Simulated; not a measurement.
The system is ZrO2.

```
Zr O
1.0
     6.63501   -1.99278    0.00000
     6.63501    1.99278    0.00000
    -2.07637    0.00000    6.74435
Zr O
4 8
Direct
  0.89898 0.89898 0.78825
  0.80723 0.80723 0.21205
  0.19277 0.19277 0.78795
  0.10102 0.10102 0.21175
  0.94100 0.94100 0.12189
  0.35592 0.35592 0.79075
  0.87017 0.87017 0.49545
  0.73976 0.73976 0.85403
  0.26024 0.26024 0.14597
  0.12983 0.12983 0.50455
  0.64408 0.64408 0.20925
  0.05900 0.05900 0.87811
```

The cell comes from a database or a generator and needn't be the stable form of this composition.

Base run:

```yaml
Program: an electronic-structure code
Functional: PBE
Potentials_or_basis: built-in PAW
Cutoff: 500 eV
Density_cutoff: 2000 eV
k_mesh: 7 × 7 × 4
Occupations: fermi-dirac, width 0.05 eV
Spin: no spin polarisation
```

Its results: band gap on the k mesh 4.43 eV, indirect (least direct gap 4.64 eV); pressure 2.5 GPa; largest force 0.087 eV/Å.

**Question.** The run is repeated on the same cell with these changes: cutoff from 500 eV to 420 eV (not typed: the program's choice for these potentials); hubbard terms from none to Zr d U = 1 eV; hubbard projectors from none to ortho-atomic (the default). What comes out?

**Answer.** Band gap on the k mesh 4.59 eV, indirect (least direct gap 4.81 eV); pressure 3.4 GPa; largest force 0.068 eV/Å.

Caveats: odd divisions of the mesh miss points on the zone boundary, where band edges often lie, so the gap on the mesh can be too wide (some runs).

Wall-clock times with 12 atoms in the input: PBE single point, 16 s; PBE+U band structure, 30 s. They ran on 4 threads of Arm Neoverse V2. Launch command: `dft run input.yaml --threads 4 --pin off --max-ram 11264MiB --backend cpu --events-out ev --progress --plain --runs-dir out`. The times give a sense of scale, and aren't a controlled comparison. The hosts were shared with other jobs. The program was a development build.
